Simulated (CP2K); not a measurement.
Runs of CP2K 2026.2 on HfSeS. The structure is trigonal, space group P3m1 (No. 156). The conventional cell has a = 3.702 Å, b = 3.702 Å, c = 6.283 Å, α = 90.00°, β = 90.00°, γ = 120.00°. Hf (site symmetry 3m) is surrounded by 3 S at 2.54 Å and 3 Se at 2.67 Å. Se (site symmetry 3m) has 3 Hf at 2.67 Å as nearest neighbours. S (site symmetry 3m) has 3 Hf at 2.54 Å as nearest neighbours. The cell comes from a database or a generator and needn't be the stable form of this composition.

```tsv
level	potentials or basis	smearing	EPS_DEFAULT	NGRIDS	points a segment of the path (NPOINTS)	bands added on the path	CUTOFF of the grids	gap on the mesh (eV)	pressure (GPa)	largest force (eV/Å)
TB-mBJ	POTENTIAL_UZH Hf GTH-PBE-q12, Se GTH-PBE-q6, S GTH-PBE-q6; TZVP-MOLOPT-PBE-GTH basis	fermi-dirac 0.01 eV	1.0E-10	5	10	6	675 Ry	0.96	-	-
LDA	GTH_POTENTIALS Hf GTH-PADE-q12, Se GTH-PADE-q6, S GTH-PADE-q6; TZVP-MOLOPT-PBE-GTH basis	fermi-dirac 0.1 eV	1.0E-10	5	8	2	450 Ry	0.91	-6.8	0.52
PBEsol	POTENTIAL_UZH Hf GTH-PBE-q12, Se GTH-PBE-q6, S GTH-PBE-q6; TZVP-MOLOPT-PBE-GTH basis	fermi-dirac 0.0259 eV	1.0E-9	4	10	2	450 Ry	(c)	-1.1	(a)
r2SCAN	POTENTIAL_UZH Hf GTH-SCAN-q12, Se GTH-SCAN-q6, S GTH-SCAN-q6; TZVP-MOLOPT-SCAN-GTH basis	fermi-dirac 0.1 eV	1.0E-9	4	8	6	675 Ry	1.14	(b)	0.16
```

Alike in all rows: task band structure; no spin polarisation; cell as given; k mesh 8 × 8 × 5.

**Question.** Fill in the values left out.

**Answer.** (a) 0.17; (b) -1.3; (c) 0.77.

Caveats: spin-orbit coupling is left out, which moves the levels of the heavy elements; the basis of atomic orbitals isn't converged, which shifts pressures, moduli and gaps; the potentials were made for another functional, which shifts forces and pressure (some runs); this is a model potential without an energy functional, so only levels have meaning (some runs); this functional lacks dispersion, which binds the layers, so the pressure and a relaxed spacing across them are unreliable (some runs).

A k mesh can miss the band edges, and the runs leave out spin-orbit coupling on Hf, Se.

Runs at the PBE level aren't shown here.

Wall times with 3 atoms in the input: PBEsol band structure, 42 s; LDA band structure, 45 s; r2SCAN band structure, 2 min; TB-mBJ band structure, 3.4 min. They ran on one thread of Intel Xeon Platinum 8259CL (Skylake/Cascade Lake). Launch command: `OMP_NUM_THREADS=1 cp2k.psmp -i hfses_bands.inp -o hfses_bands.out`. Each time covers all that its run computed. The hosts were shared with other jobs.
